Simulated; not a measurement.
Input and command of a plane-wave DFT calculation:

```yaml
crystal:
  lattice:
    - [4.1790992358, 2.4128040687, 3.5366]
    - [-4.1790992358, 2.4128040687, 3.5366]
    - [0.0, -4.8256081375, 3.5366]
  atoms:
    - { symbol: Cs, position: [0.01, 0.01, 0.01] }
    - { symbol: Ge, position: [0.53943, 0.53943, 0.53943] }
    - { symbol: I, position: [0.50693, 0.99874, 0.50693] }
    - { symbol: I, position: [0.50693, 0.50693, 0.99874] }
    - { symbol: I, position: [0.99874, 0.50693, 0.50693] }
basis:
  ecutwfc: 420
kpoints:
  mp_grid: { grid: [3, 3, 3] }
hamiltonian:
  xc: pbe
scf:
  occupations: { method: gaussian, width: 0.1 }
  lower_state_search: "off"
output:
  forces: true
  stress: true
  eigenvalues: true
```

```bash
dft run input.yaml --threads 1 --pin off --max-ram 2560MiB --backend cpu --events-out ev --progress --plain --runs-dir out
```

Processor: Arm Neoverse V1, 1 thread, on a host shared with other jobs.

Q: Estimate time, memory and problem size.

A: About 5.8 s on 1 thread of Arm Neoverse V1 (shared host), peak memory 0.4 GiB. It solves 45 bands at 6 k points (the mesh reduced by symmetry) with about 4139 plane waves, in 7 SCF iterations.
